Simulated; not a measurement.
## Au: the change of pressure with volume scale

All results are calculated. Periodic Kohn-Sham DFT of a crystal at fixed atoms, scaled to volume_scale times the given cell; pressure positive in compression, energy less spherical unpolarised free atoms, largest_vzz the field gradient of largest size among the nuclei.

The cell before it is scaled or strained (space group P6_3/mmc, No. 194):
```
CELL_PARAMETERS angstrom
2.90000 0.00000 0.00000
-1.45000 2.51150 0.00000
0.00000 0.00000 4.88000
ATOMIC_POSITIONS crystal
Au 0.33333 0.66667 0.75000
Au 0.66667 0.33333 0.25000
```

Settings of every row: method frozen-core PAW; functional PBE; relativity scalar; k mesh 14x14x8; filling fermi-dirac; smearing width 0.03 eV; wave cutoff 420 eV; paw set soft_2.

Atom start moment: 0 on all atoms.

Limits: field gradient without spin-orbit coupling on heavy atoms; no gap: field gradients move with the k mesh; no spin-orbit coupling on heavy atoms.

```
row  volume scale  V (Å³/atom)  pressure (GPa)  largest V_zz (1e21 V/m^2)
  1          0.94       16.705          12.832                      1.736
  2          0.96       17.061           8.685                      1.554
  3          0.98       17.416               ?                          ?
  4          0.99       17.594           3.497                      1.198
  5             1       17.771           1.996                      1.078
  6          1.01       17.949           0.575                      0.975
  7          1.02       18.127          -0.765                      0.893
  8          1.04       18.482          -3.193                      0.754
```

Question: what pressure should row 3 give?

Worked fit of pressure. Take u = (V_r/V)^(2/3) − 1 with V_r = 17.771 Å³ an atom, which is twice the finite (Eulerian) strain; such expansions in the strain, on which the Birch-Murnaghan equation of state is built, carry the rest volume and the bulk modulus. The shown rows have u = 0.0421, 0.02755, 0.0067, 0, -0.00662, -0.01314, -0.02581. Least squares give pressure = 1.9919 + 219.174 × u + 783.34 × u² + 2996 × u³ GPa; a parabola predicts inner rows, each left out in turn, worse (root mean square 0.034 against 0.0064 GPa). The rows lie off it by 0.001, -0.002, 0.001, 0.004, 0.001, -0.005, 0.002 (root mean square 0.0027 GPa). The pressure vanishes at u = -0.0094, or V = 18.02 Å³ an atom, and there the bulk modulus at fixed shape and fractions is B = −V dP/dV = (2/3)(1 + u) dP/du = 136 GPa. Letting shape and atoms relax would as a rule lower it, by much in layered, chain or molecular crystals. The withheld row has u = 0.01354, so the fit gives 1.9919 + 219.174 × (0.01354) + 783.34 × (0.01354)² + 2996 × (0.01354)³ = 5.111 GPa.

The calculation gave 5.096 GPa. The fit lies 0.015 GPa (0.094 % of the column's range) above it; its largest miss of a shown row is 0.005 GPa.

The other values of row 3: largest V_zz 1.332 1e21 V/m^2.

Cost: 8 timed runs behind this (inputs of 2 atoms) took 4.5 to 13 s of wall time each (median 5.5 s), on one thread of Arm Neoverse V2. Launch command: `dft run input.yaml --threads 1 --pin off --max-ram 3072MiB --backend cpu --events-out ev --progress --plain --runs-dir out`. The hosts were shared, so the times are rough. The program was a development build.
